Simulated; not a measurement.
## Elastic constants of SnS: input and output

Theory: DFT PBEsol, scalar-relativistic, plane waves, PAW.

Launched with:
```bash
dft run input.yaml --threads 1 --pin off --max-ram 4096MiB --backend cpu --events-out ev --progress --plain --runs-dir out
```

Input (bare energies are in eV):
```yaml
crystal:
  lattice:
    - [0.0, 2.8697034059, 2.8697034059]
    - [2.8697034059, 0.0, 2.8697034059]
    - [2.8697034059, 2.8697034059, 0.0]
  atoms:
    - { symbol: Sn, position: [0.5, 0.5, 0.5] }
    - { symbol: S, position: [0.0, 0.0, 0.0] }
basis:
  ecutwfc: 420
kpoints:
  mp_grid: { grid: [8, 8, 8] }
hamiltonian:
  xc: pbesol
scf:
  occupations: { method: fixed }
output:
  forces: true
  stress: true
  eigenvalues: true
elastic:
  mode: relaxed_ion
  stencil: two_point
```

From the output:
```
--- Elastic constants: 2 strain directions × 2 members + reference (group order 48) ---
  dense FFT box of the reference and of every strained cell: 30×30×30
  strains applied: 11, 23; error gains: componentwise 1.00 (the most a stress slope's error grows in a printed constant), spectral 1.73 (1 for all six strains in a standard setting)
  C = ∂σ_k/∂η_j (tension-positive GPa; Voigt order 11 22 33 23 13 12):
       154.645     14.629     14.629      0.000      0.000     -0.000
        14.629    154.645     14.629     -0.000      0.000      0.000
        14.629     14.629    154.645      0.000     -0.000     -0.000
         0.000     -0.000     -0.000     19.696     -0.000     -0.000
         0.000     -0.000     -0.000      0.000     19.696      0.000
        -0.000      0.000      0.000     -0.000     -0.000     19.696
  reference stress σ⁰ (GPa):      0.001      0.001      0.001     -0.000      0.000     -0.000
  C* (energy form; C + prestress term) asymmetry max|C*_kj − C*_jk| = 3.553e-15 GPa — a small one proves nothing (zero by symmetry where the batch's group is 432, −43m or m−3m); a large one is finite-difference/SCF noise where every solve ...
  moduli (Voigt/Reuss/Hill, GPa): K = 61.30/61.30/61.30   G = 39.82/27.64/33.73   E = 85.51   ν = 0.268
  mechanically stable: yes (min eigenvalue of sym C = 19.70 GPa)
  strain η (Voigt 11):  stress-route row diagonal C_11 = 154.64 GPa, energy-path curvature d²(F+E_count+ΔE)/dδ²/Ω₀ = 154.65 GPa
         δ    σ_11 (GPa) F (eV) n_scf n_hpsi n_pw
    -2.000e-3      -0.3119       -6835.5668706       7   15301    941   relax 0 steps, max|allowed force component| 3.25e-30 eV/Å
     2.000e-3       0.3067       -6835.5668683       5   12417    941   relax 0 steps, max|allowed force component| 8.14e-30 eV/Å
  strain η (Voigt 23):  stress-route row diagonal C_44 = 19.70 GPa, energy-path curvature d²(F+E_count+ΔE)/dδ²/Ω₀ = 19.70 GPa
         δ    σ_23 (GPa) F (eV) n_scf n_hpsi n_pw
    -2.000e-3      -0.0394       -6835.5669509       6   21621    941   relax 0 steps, max|allowed force component| 1.28e-29 eV/Å
     2.000e-3       0.0394       -6835.5669509       6   21804    941   relax 0 steps, max|allowed force component| 1.18e-30 eV/Å
```

Time: 10 s on 1 thread of Arm Neoverse V2, on a shared host, peak memory 0.36 GiB.

This rock-salt form isn't the usual stable structure of the compound.